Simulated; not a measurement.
**Al2O3 (Corundum): a point defect seen from the nuclei (As on an O site)**

Aim: the field gradients at and around a point defect: As on an O site in Al2O3 (Corundum), cell charge -1. The cell is a supercell built from a refined structure from the COD. Planned: a single point, then a relaxation.

Method: DFT, PBE, plane-wave PAW, default files, scalar-relativistic.

### 1 The system as given

It takes space group C2 (No. 5, monoclinic). Conventional cell: a = 10.260 Å, b = 9.521 Å, c = 6.999 Å, α = 90.00°, β = 95.85°, γ = 90.00°. Around Al (site symmetry 1) lie 6 O at 1.85 to 1.97 Å. Al (site symmetry 1) has 5 O at 1.85 to 1.97 Å and 1 As at 1.97 Å as nearest neighbours. Around Al (site symmetry 1) lie 5 O at 1.85 to 1.97 Å and 1 As at 1.85 Å. Only part of the 22 independent sites is listed.

Structure file:

```
CELL_PARAMETERS angstrom
-4.76050 -2.74848 4.33187
4.76050 -2.74848 4.33187
0.00000 5.49695 4.33187
ATOMIC_POSITIONS crystal
Al 0.35216 0.35216 0.35216
Al 0.85216 0.85216 0.35216
Al 0.85216 0.35216 0.85216
Al 0.35216 0.85216 0.85216
Al 0.14784 0.14784 0.14784
Al 0.64784 0.64784 0.14784
Al 0.64784 0.14784 0.64784
Al 0.14784 0.64784 0.64784
Al 0.64784 0.64784 0.64784
Al 0.14784 0.14784 0.64784
Al 0.14784 0.64784 0.14784
Al 0.64784 0.14784 0.14784
Al 0.85216 0.85216 0.85216
Al 0.35216 0.35216 0.85216
Al 0.35216 0.85216 0.35216
Al 0.85216 0.35216 0.35216
As 0.59666 0.40334 0.75000
O 0.09666 0.90334 0.75000
O 0.09666 0.40334 0.25000
O 0.59666 0.90334 0.25000
O 0.75000 0.59666 0.40334
O 0.25000 0.09666 0.40334
O 0.25000 0.59666 0.90334
O 0.75000 0.09666 0.90334
O 0.40334 0.75000 0.59666
O 0.90334 0.25000 0.59666
O 0.90334 0.75000 0.09666
O 0.40334 0.25000 0.09666
O 0.40334 0.59666 0.25000
O 0.90334 0.09666 0.25000
O 0.90334 0.59666 0.75000
O 0.40334 0.09666 0.75000
O 0.25000 0.40334 0.59666
O 0.75000 0.90334 0.59666
O 0.75000 0.40334 0.09666
O 0.25000 0.90334 0.09666
O 0.59666 0.25000 0.40334
O 0.09666 0.75000 0.40334
O 0.09666 0.25000 0.90334
O 0.59666 0.75000 0.90334
```

Atom 17 of the input is the impurity.

### 2 Single point at the given positions

File input.yaml:

```yaml
crystal:
  lattice:
    - [-4.7605, -2.7484759565, 4.3318666667]
    - [4.7605, -2.7484759565, 4.3318666667]
    - [0.0, 5.4969519129, 4.3318666667]
  atoms:
    - { symbol: Al, position: [0.35216, 0.35216, 0.35216] }
    - { symbol: Al, position: [0.85216, 0.85216, 0.35216] }
    - { symbol: Al, position: [0.85216, 0.35216, 0.85216] }
    - { symbol: Al, position: [0.35216, 0.85216, 0.85216] }
    - { symbol: Al, position: [0.14784, 0.14784, 0.14784] }
    - { symbol: Al, position: [0.64784, 0.64784, 0.14784] }
    - { symbol: Al, position: [0.64784, 0.14784, 0.64784] }
    - { symbol: Al, position: [0.14784, 0.64784, 0.64784] }
    - { symbol: Al, position: [0.64784, 0.64784, 0.64784] }
    - { symbol: Al, position: [0.14784, 0.14784, 0.64784] }
    - { symbol: Al, position: [0.14784, 0.64784, 0.14784] }
    - { symbol: Al, position: [0.64784, 0.14784, 0.14784] }
    - { symbol: Al, position: [0.85216, 0.85216, 0.85216] }
    - { symbol: Al, position: [0.35216, 0.35216, 0.85216] }
    - { symbol: Al, position: [0.35216, 0.85216, 0.35216] }
    - { symbol: Al, position: [0.85216, 0.35216, 0.35216] }
    - { symbol: As, position: [0.59666, 0.40334, 0.75] }
    - { symbol: O, position: [0.09666, 0.90334, 0.75] }
    - { symbol: O, position: [0.09666, 0.40334, 0.25] }
    - { symbol: O, position: [0.59666, 0.90334, 0.25] }
    - { symbol: O, position: [0.75, 0.59666, 0.40334] }
    - { symbol: O, position: [0.25, 0.09666, 0.40334] }
    - { symbol: O, position: [0.25, 0.59666, 0.90334] }
    - { symbol: O, position: [0.75, 0.09666, 0.90334] }
    - { symbol: O, position: [0.40334, 0.75, 0.59666] }
    - { symbol: O, position: [0.90334, 0.25, 0.59666] }
    - { symbol: O, position: [0.90334, 0.75, 0.09666] }
    - { symbol: O, position: [0.40334, 0.25, 0.09666] }
    - { symbol: O, position: [0.40334, 0.59666, 0.25] }
    - { symbol: O, position: [0.90334, 0.09666, 0.25] }
    - { symbol: O, position: [0.90334, 0.59666, 0.75] }
    - { symbol: O, position: [0.40334, 0.09666, 0.75] }
    - { symbol: O, position: [0.25, 0.40334, 0.59666] }
    - { symbol: O, position: [0.75, 0.90334, 0.59666] }
    - { symbol: O, position: [0.75, 0.40334, 0.09666] }
    - { symbol: O, position: [0.25, 0.90334, 0.09666] }
    - { symbol: O, position: [0.59666, 0.25, 0.40334] }
    - { symbol: O, position: [0.09666, 0.75, 0.40334] }
    - { symbol: O, position: [0.09666, 0.25, 0.90334] }
    - { symbol: O, position: [0.59666, 0.75, 0.90334] }
total_charge: -1
kpoints:
  mp_grid: { grid: [3, 3, 3] }
scf:
  occupations: { method: fermi_dirac, width: 0.01 }
hamiltonian:
  xc: pbe
  pseudopotentials: { kind: paw }
output:
  forces: true
  stress: true
  populations: true
  efg:
    quadrupole_moments_barn: { Al: 0.1466, As: 0.311, O: -0.02558 }
    contact_densities: true
```

On the command line:

```
$ dft run input.yaml --threads 1 --pin off --max-ram 3072MiB --backend cpu --events-out ev --progress --plain --runs-dir out
```

Log:

```text
Warning: RAYON_NUM_THREADS=1 ignored (pool sized by the plan → 1); use --threads N
Engine: dft, aarch64-unknown-linux-gnu
Pseudopotentials: kind: paw
Pseudopotential: Al, paw, valence charge 3, recommended cutoff 420 eV (normal), Al.paw
Pseudopotential: As, paw, valence charge 15, recommended cutoff 420 eV (normal), As.paw
Pseudopotential: O, paw, valence charge 6, recommended cutoff 420 eV (normal), O.paw
Functional definition: PBE
  parameter kappa = 0.804
  parameter beta = 0.06672455060314922
  exchange = pbe_x(kappa = kappa, mu = beta*pi^2/3)
  correlation = pbe_c(beta = beta)
Crystal: 40 atoms, lattice volume = 340.072 Å³
Basis set: ecut = 420 eV, 6681 PW (Γ), exchange–correlation on 96×96×96 points (8 copies of the dense FFT grid, shifted against one another)
Bands: 141, of which v1, the nominal top of the filled ones, is band 101 counted from 1 (100 counted from 0)
Symmetry: 2 space group operations
Space group: C2 (ITA 5), of the structure as read, at distance tolerance 7.0e-5 Å
k-points: 10 of 27 (time reversal used)
Non-local potential: Al, projectors of the file, l = 0: 2, l = 1: 2, l = 2: 1
Non-local potential: As, projectors of the file, l = 0: 2, l = 1: 2, l = 2: 3, l = 3: 1
Non-local potential: O, projectors of the file, l = 0: 2, l = 1: 2, l = 2: 1
PAW form: soft (Blöchl's): semilocal exchange-correlation on the pseudo side does not see the compensation charge
PAW one-centre angular grid: Al, 110 points (default); XC on 64 Gauss nodes
PAW one-centre angular grid: As, 590 points (default); XC on 64 Gauss nodes
PAW one-centre angular grid: O, 110 points (default); XC on 64 Gauss nodes
Initial density: superposition of atomic densities (neutral atoms scaled as one to the charged cell's electrons: chi_scale 0, normalization atom), corrected by the library's trained network
Initial wavefunctions: pseudopotential atomic-orbital guess
Functional: x = pbe(κ = 0.804, μ = 0.2195149727645171), c = pbe(β = 0.06672455060314922)
SCF iter   1: F=—  HF=-26539.544000 eV  |F-HF|=—  |Δ(HF+E_count)|=         —  Δρ=1.24e-2  dr2=4.18e-1  ethr=1.77e-3  ⟨swp⟩=7.1  Hψ=6812  notcnv=0  defer=168
preconditioner: auto → Resta (q_TF=auto, 2.501 Å⁻¹)  ε∞=3.6  [insulator: Δε(μ)=3.669 eV  Ē_g=17.314 eV  σ=0.010 eV  W_gap=1.00  n_scr=86 (ndim 8)  ℏωp=27.9 eV  f_vac=0.000  D(μ)=0.00/eV (n_scr^D=0)  ε∞_Penn≈3.6]
SCF iter   2: F=—  HF=-26539.416277 eV  |F-HF|=—  |Δ(HF+E_count)|=   1.28e-1  Δρ=3.43e-3  dr2=3.56e-2  ethr=2.07e-4  ⟨swp⟩=2.2  Hψ=2298  notcnv=0  defer=342
SCF iter   3: F=—  HF=-26539.408594 eV  |F-HF|=—  |Δ(HF+E_count)|=   7.68e-3  Δρ=1.68e-3  dr2=9.49e-3  ethr=1.76e-5  ⟨swp⟩=2.9  Hψ=1859  notcnv=0  defer=342
SCF iter   4: F=—  HF=-26539.405904 eV  |F-HF|=—  |Δ(HF+E_count)|=   2.69e-3  Δρ=2.73e-4  dr2=1.91e-4  ethr=4.70e-6  ⟨swp⟩=2.8  Hψ=2152  notcnv=0  defer=342
SCF iter   5: F=—  HF=-26539.405929 eV  |F-HF|=—  |Δ(HF+E_count)|=   2.55e-5  Δρ=1.97e-4  dr2=9.72e-5  ethr=9.45e-8  ⟨swp⟩=2.0  Hψ=2078  notcnv=0  defer=342
SCF iter   6: F=—  HF=-26539.405942 eV  |F-HF|=—  |Δ(HF+E_count)|=   1.25e-5  Δρ=2.60e-5  dr2=1.73e-6  ethr=4.81e-8  ⟨swp⟩=2.0  Hψ=2420  notcnv=0  defer=342
SCF iter   7: F=—  HF=-26539.405943 eV  |F-HF|=—  |Δ(HF+E_count)|=   7.47e-7  Δρ=8.50e-6  dr2=1.89e-7  ethr=8.55e-10  ⟨swp⟩=2.0  Hψ=2078  notcnv=0  defer=342
SCF iter   8: F=-26539.405943 eV  HF=-26539.405943 eV  |F-HF|=3.28e-8  |Δ(HF+E_count)|=   3.41e-8  Δρ=4.32e-6  dr2=4.62e-8  ethr=4.95e-11  ⟨swp⟩=15.8  Hψ=8963  notcnv=0
SCF 1 converged in 8 iterations: F = -26539.405943 eV  dr2 = 4.62e-8
SCF converged after 8 iterations
Free energy (F): -26539.405943 eV
Harris-Foulkes:  -26539.405943 eV  (|F-HF|=3.28e-8)
Internal energy: -26539.405943 eV  (E = F + TS)
E sigma→0 (E₀):  -26539.405943 eV
Fermi energy:    13.010228 eV
--- Per-component energies (eV) ---
[... 15 lines left out ...]
--- Forces (eV/Å), atoms counted from 1 ---
  atom   1  Al    -0.28587059     0.07921550     0.16309530
  atom   2  Al    -0.03032657     0.23146592    -0.19924045
  atom   3  Al    -4.87121167    -0.22744024     4.57618388
  atom   4  Al    -0.19245941    -0.32352155    -0.14554224
  atom   5  Al    -0.03032657    -0.23146592     0.19924045
  atom   6  Al    -0.28587059    -0.07921550    -0.16309530
  atom   7  Al    -4.87121167     0.22744024    -4.57618388
  atom   8  Al    -0.19245941     0.32352155     0.14554224
  atom   9  Al     5.63684055    -8.63961240     5.20725409
  atom  10  Al     0.03883335    -0.05690944     0.21513327
  atom  11  Al    -0.09433513    -0.21815231    -0.19853140
  atom  12  Al     0.36040271    -0.35997749    -0.01104989
  atom  13  Al     0.03883335     0.05690944    -0.21513327
  atom  14  Al     5.63684055     8.63961240    -5.20725409
  atom  15  Al    -0.09433513     0.21815231     0.19853140
  atom  16  Al     0.36040271     0.35997749     0.01104989
  atom  17  As     0.79292233     0.00000000     0.00000000
  atom  18  O      0.10960232     0.00000000     0.00000000
  atom  19  O     -0.02398659    -0.06374074     0.02942499
  atom  20  O     -0.02398659     0.06374074    -0.02942499
  atom  21  O      0.12380949    -1.51606131     0.08615182
  atom  22  O     -0.05466870    -0.03969411    -0.17769753
  atom  23  O      1.33449390     0.61327525     0.18883739
  atom  24  O     -2.24908882     1.37706051    -0.04218847
  atom  25  O      1.33449390    -0.61327525    -0.18883739
  atom  26  O     -2.24908882    -1.37706051     0.04218847
  atom  27  O     -0.05466870     0.03969411     0.17769753
  atom  28  O      0.12380949     1.51606131    -0.08615182
  atom  29  O      0.18446064     0.00000000     0.00000000
  atom  30  O     -0.20117592     0.00000000     0.00000000
  atom  31  O     -0.43555736    -1.46494826     2.05632724
  atom  32  O     -0.43555736     1.46494826    -2.05632724
  atom  33  O      0.80870005    -0.08537291    -1.21165884
  atom  34  O     -0.06782298    -0.16585335    -0.04350911
  atom  35  O     -0.47630819     1.07936029     1.43029247
  atom  36  O      0.03565684     0.17186272     0.04926241
  atom  37  O     -0.47630819    -1.07936029    -1.43029247
  atom  38  O      0.03565684    -0.17186272    -0.04926241
  atom  39  O     -0.06782298     0.16585335     0.04350911
  atom  40  O      0.80870005     0.08537291     1.21165884
  max |Σ_I F_I| component: 1.12e-5 eV/Å
--- Stress (GPa, compression-positive) ---
       25.788322       0.000000       0.000000
        0.000000      25.057020      -8.358969
        0.000000      -8.358996      23.375165
  P = ⅓ Tr σ = 24.7402 GPa (247.402 kbar)
--- PAW observables at the nuclei: V_zz in 10²¹ V/m², potentials from the cell's mean, atoms counted from 1 ---
  atom   1  Al V_zz =    +0.615880   η = 0.4985   by run symmetry: allowed   C_q = +2.1832 MHz
            electrostatic potential = -1231.959378 V   contact ρ = 10078.617094 e/Å³
  atom   2  Al V_zz =    +0.551516   η = 0.2107   by run symmetry: allowed   C_q = +1.9550 MHz
            electrostatic potential = -1231.845323 V   contact ρ = 10078.653290 e/Å³
  atom   3  Al V_zz =    -5.276616   η = 0.0910   by run symmetry: allowed   C_q = -18.7044 MHz
            electrostatic potential = -1233.688119 V   contact ρ = 10081.062092 e/Å³
  atom   4  Al V_zz =    +0.687143   η = 0.8852   by run symmetry: allowed   C_q = +2.4358 MHz
            electrostatic potential = -1232.099890 V   contact ρ = 10078.729046 e/Å³
  atom   5  Al V_zz =    +0.551516   η = 0.2107   by run symmetry: allowed   C_q = +1.9550 MHz
            electrostatic potential = -1231.845323 V   contact ρ = 10078.653290 e/Å³
  atom   6  Al V_zz =    +0.615880   η = 0.4985   by run symmetry: allowed   C_q = +2.1832 MHz
            electrostatic potential = -1231.959378 V   contact ρ = 10078.617094 e/Å³
  atom   7  Al V_zz =    -5.276616   η = 0.0910   by run symmetry: allowed   C_q = -18.7044 MHz
            electrostatic potential = -1233.688119 V   contact ρ = 10081.062092 e/Å³
  atom   8  Al V_zz =    +0.687143   η = 0.8852   by run symmetry: allowed   C_q = +2.4358 MHz
            electrostatic potential = -1232.099890 V   contact ρ = 10078.729046 e/Å³
  atom   9  Al V_zz =    -6.831439   η = 0.0725   by run symmetry: allowed   C_q = -24.2159 MHz
            electrostatic potential = -1234.137294 V   contact ρ = 10082.753825 e/Å³
  atom  10  Al V_zz =    +0.650435   η = 0.9186   by run symmetry: allowed   C_q = +2.3056 MHz
            electrostatic potential = -1232.104057 V   contact ρ = 10078.761108 e/Å³
  atom  11  Al V_zz =    +0.609936   η = 0.3507   by run symmetry: allowed   C_q = +2.1621 MHz
            electrostatic potential = -1231.856823 V   contact ρ = 10078.676752 e/Å³
  atom  12  Al V_zz =    +0.627871   η = 0.8096   by run symmetry: allowed   C_q = +2.2257 MHz
            electrostatic potential = -1232.077365 V   contact ρ = 10078.714898 e/Å³
  atom  13  Al V_zz =    +0.650435   η = 0.9186   by run symmetry: allowed   C_q = +2.3056 MHz
            electrostatic potential = -1232.104057 V   contact ρ = 10078.761108 e/Å³
  atom  14  Al V_zz =    -6.831439   η = 0.0725   by run symmetry: allowed   C_q = -24.2159 MHz
            electrostatic potential = -1234.137294 V   contact ρ = 10082.753825 e/Å³
  atom  15  Al V_zz =    +0.609936   η = 0.3507   by run symmetry: allowed   C_q = +2.1621 MHz
            electrostatic potential = -1231.856823 V   contact ρ = 10078.676752 e/Å³
  atom  16  Al V_zz =    +0.627871   η = 0.8096   by run symmetry: allowed   C_q = +2.2257 MHz
            electrostatic potential = -1232.077365 V   contact ρ = 10078.714898 e/Å³
  atom  17  As V_zz =    +6.462936   η = 0.6089   by run symmetry: allowed   C_q = +48.6009 MHz
            electrostatic potential = -4521.446600 V   contact ρ = 235491.578119 e/Å³
  atom  18  O  V_zz =    -3.533364   η = 0.4842   by run symmetry: allowed   C_q = +2.1855 MHz
            electrostatic potential = -625.995886 V   contact ρ = 2154.456908 e/Å³
  atom  19  O  V_zz =    -3.958030   η = 0.5356   by run symmetry: allowed   C_q = +2.4481 MHz
            electrostatic potential = -625.850826 V   contact ρ = 2154.377514 e/Å³
  atom  20  O  V_zz =    -3.958030   η = 0.5356   by run symmetry: allowed   C_q = +2.4481 MHz
            electrostatic potential = -625.850826 V   contact ρ = 2154.377514 e/Å³
  atom  21  O  V_zz =    -3.567888   η = 0.8341   by run symmetry: allowed   C_q = +2.2068 MHz
            electrostatic potential = -626.270129 V   contact ρ = 2154.650173 e/Å³
  atom  22  O  V_zz =    -3.841993   η = 0.5510   by run symmetry: allowed   C_q = +2.3764 MHz
            electrostatic potential = -625.906973 V   contact ρ = 2154.424502 e/Å³
  atom  23  O  V_zz =    -4.579752   η = 0.3257   by run symmetry: allowed   C_q = +2.8327 MHz
            electrostatic potential = -626.286600 V   contact ρ = 2154.559049 e/Å³
  atom  24  O  V_zz =    +3.657590   η = 0.8459   by run symmetry: allowed   C_q = -2.2623 MHz
            electrostatic potential = -626.458608 V   contact ρ = 2155.022998 e/Å³
  atom  25  O  V_zz =    -4.579752   η = 0.3257   by run symmetry: allowed   C_q = +2.8327 MHz
            electrostatic potential = -626.286600 V   contact ρ = 2154.559049 e/Å³
  atom  26  O  V_zz =    +3.657590   η = 0.8459   by run symmetry: allowed   C_q = -2.2623 MHz
            electrostatic potential = -626.458608 V   contact ρ = 2155.022998 e/Å³
  atom  27  O  V_zz =    -3.841993   η = 0.5510   by run symmetry: allowed   C_q = +2.3764 MHz
            electrostatic potential = -625.906973 V   contact ρ = 2154.424502 e/Å³
  atom  28  O  V_zz =    -3.567888   η = 0.8341   by run symmetry: allowed   C_q = +2.2068 MHz
            electrostatic potential = -626.270129 V   contact ρ = 2154.650173 e/Å³
  atom  29  O  V_zz =    -4.069665   η = 0.4974   by run symmetry: allowed   C_q = +2.5172 MHz
            electrostatic potential = -625.850669 V   contact ρ = 2154.335704 e/Å³
  atom  30  O  V_zz =    -4.011891   η = 0.5420   by run symmetry: allowed   C_q = +2.4814 MHz
            electrostatic potential = -625.827099 V   contact ρ = 2154.376458 e/Å³
  atom  31  O  V_zz =    -3.057951   η = 0.3483   by run symmetry: allowed   C_q = +1.8914 MHz
            electrostatic potential = -626.522279 V   contact ρ = 2154.956172 e/Å³
  atom  32  O  V_zz =    -3.057951   η = 0.3483   by run symmetry: allowed   C_q = +1.8914 MHz
            electrostatic potential = -626.522279 V   contact ρ = 2154.956172 e/Å³
  atom  33  O  V_zz =    -5.068932   η = 0.3845   by run symmetry: allowed   C_q = +3.1352 MHz
            electrostatic potential = -626.267983 V   contact ρ = 2154.573290 e/Å³
  atom  34  O  V_zz =    -3.779874   η = 0.5317   by run symmetry: allowed   C_q = +2.3379 MHz
            electrostatic potential = -625.978534 V   contact ρ = 2154.352124 e/Å³
  atom  35  O  V_zz =    -3.562380   η = 0.7526   by run symmetry: allowed   C_q = +2.2034 MHz
            electrostatic potential = -626.323887 V   contact ρ = 2154.871180 e/Å³
  atom  36  O  V_zz =    -3.798722   η = 0.4942   by run symmetry: allowed   C_q = +2.3496 MHz
            electrostatic potential = -625.797071 V   contact ρ = 2154.375370 e/Å³
  atom  37  O  V_zz =    -3.562380   η = 0.7526   by run symmetry: allowed   C_q = +2.2034 MHz
            electrostatic potential = -626.323887 V   contact ρ = 2154.871180 e/Å³
  atom  38  O  V_zz =    -3.798722   η = 0.4942   by run symmetry: allowed   C_q = +2.3496 MHz
            electrostatic potential = -625.797071 V   contact ρ = 2154.375370 e/Å³
  atom  39  O  V_zz =    -3.779874   η = 0.5317   by run symmetry: allowed   C_q = +2.3379 MHz
            electrostatic potential = -625.978534 V   contact ρ = 2154.352124 e/Å³
  atom  40  O  V_zz =    -5.068932   η = 0.3845   by run symmetry: allowed   C_q = +3.1352 MHz
            electrostatic potential = -626.267983 V   contact ρ = 2154.573290 e/Å³
--- Band table (eV; the first three rows and the last of 10) ---
[... 4 lines left out ...]
--- Löwdin populations: 40 sites ---
  site symbol       q [e]
     0     Al      1.7193
     1     Al      1.7232
     2     Al      1.7995
     3     Al      1.7278
     4     Al      1.7232
     5     Al      1.7193
     6     Al      1.7995
     7     Al      1.7278
     8     Al      1.8384
     9     Al      1.7299
    10     Al      1.7241
    11     Al      1.7285
    12     Al      1.7299
    13     Al      1.8384
    14     Al      1.7241
    15     Al      1.7285
    16     As     15.8245
    17      O      6.8088
    18      O      6.8071
    19      O      6.8071
    20      O      6.8086
    21      O      6.8078
    22      O      6.8091
    23      O      6.8174
    24      O      6.8091
    25      O      6.8174
    26      O      6.8078
    27      O      6.8086
    28      O      6.8061
    29      O      6.8070
    30      O      6.8146
    31      O      6.8146
    32      O      6.8107
    33      O      6.8006
    34      O      6.8092
    35      O      6.8076
    36      O      6.8092
    37      O      6.8076
    38      O      6.8006
    39      O      6.8107
  spilling = 0.007856 (of n_electrons = 202.000000)
```

Run time: 74 s. Hardware: 1 thread of Arm Neoverse V2, shared host; peak memory 0.81 GiB.

The run ends with gap on the mesh 3.45 eV, largest force 11.556 eV/Å, pressure 24.7 GPa.

Like atoms gathered into sites: 11 of 22, those nearest the defect, the farthest of each element and the two largest gradients.

```
site   atoms  distance from the defect (Å)  V_zz (10²¹ V/m²)     η     C_Q (MHz)
  As      17                          0.00              6.46  0.61   48.6 (⁷⁵As)
 Al9   9, 14                          1.85             -6.83  0.07  -24.2 (²⁷Al)
 Al3    3, 7                          1.97             -5.28  0.09  -18.7 (²⁷Al)
 O24  24, 26                          2.53              3.66  0.85   -2.26 (¹⁷O)
 O31  31, 32                          2.62             -3.06  0.35    1.89 (¹⁷O)
 O35  35, 37                          2.73             -3.56  0.75    2.20 (¹⁷O)
 O33  33, 40                          2.73             -5.07  0.38    3.14 (¹⁷O)
 O21  21, 28                          2.86             -3.57  0.83    2.21 (¹⁷O)
 O23  23, 25                          2.86             -4.58  0.33    2.83 (¹⁷O)
 Al2    2, 5                          4.43              0.55  0.21   1.95 (²⁷Al)
 O36  36, 38                          4.81             -3.80  0.49    2.35 (¹⁷O)
```

C_Q = eQV_zz/h, which is 24.18 MHz for Q = 1 b and V_zz = 10²¹ V/m²; η = (V_xx − V_yy)/V_zz. Q values from Pyykkö, Mol. Phys. 116, 1328 (2018).

Direction of the V_zz axis (Cartesian unit vector):

```
site  atom      x      y      z
 Al1     1   0.02  -0.20   0.98
 Al2     2  -0.17   0.05   0.98
 Al3     3   0.79   0.05  -0.61
 Al4     4  -0.04   0.18   0.98
 Al9     9  -0.48   0.73  -0.48
Al11    11   0.01  -0.15   0.99
Al12    12  -0.15  -0.21   0.97
  As    17   0.00   0.73   0.68
 O18    18   0.00   0.71   0.70
```

(Part 1 of 2 ends here.)
